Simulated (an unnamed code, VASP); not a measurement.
# CuO (Tenorite) in VASP and in the unnamed code

```
Cu O
1.0
     2.39154   -1.74767    0.00000
     2.39154    1.74767    0.00000
    -0.87777    0.00000    5.05944
Cu O
2 2
Direct
  0.49680 0.00320 0.50000
  0.00320 0.49680 0.00000
  0.40560 0.57140 0.75370
  0.57140 0.40560 0.25370
```

Alike in both runs: functional PBEsol; k mesh 8 × 8 × 5; occupations fermi-dirac, width 0.05 eV; no spin polarisation.

|  | VASP | unnamed code |
| --- | --- | --- |
| version | VASP 6.6.1 | unnamed code |
| potentials or method | VASP PAW PBE potentials, release 64 (Cu, O) | unnamed-code PAW |
| plane-wave cutoff (eV) | 520 | 420 |
| valence electrons in the cell | 34 | 50 |
| task | single point | band structure |

```csv
,VASP,unnamed code,unnamed code less VASP
gap on the k mesh at the Fermi level (eV),none,none,-
pressure (GPa),-7.8,-8.4,-0.58
largest component of the traceless stress (GPa),2.70,3.02,+0.326
rms of the force components (eV/Å),0.398,0.394,-0.0041
```

Atom by atom the forces differ by 0.020 eV/Å (rms over components). A gap of «none» marks a metal or a gap that the smearing closes. With one functional, cell and mesh, what is left measures potentials, basis and numerics. The two sets of potentials don't hold the same shells in valence.

Caveats: the run has no spin polarisation; semilocal functionals often make such compounds metallic where correlation or magnetic order opens a gap, which also shifts bond lengths; the PAW data sets were made with another functional, which shifts forces and pressure a little (VASP); the pressure holds a Pulay correction of +0.7 GPa for the finite cutoff (unnamed code); the PAW data sets come from PBE, with cores solved anew for the run's functional, which leaves a small shift of forces and pressure (unnamed code).

Run times:

|  | VASP | unnamed code |
| --- | --- | --- |
| wall time | not given | 15 s |
| run on | 1 core | 2 threads |
| processor | Intel Xeon Platinum 8375C (Ice Lake) | Arm Neoverse V1 |
| launch command | `mpirun -np 1 vasp_std > vasp.out` | `dft run input.yaml --threads 2 --pin off --max-ram 5632MiB --backend cpu --events-out ev --progress --plain --runs-dir out` |

Each run was timed once on a shared host, so it is rough. A run may also have computed things that aren't shown. The unnamed code was a development build.
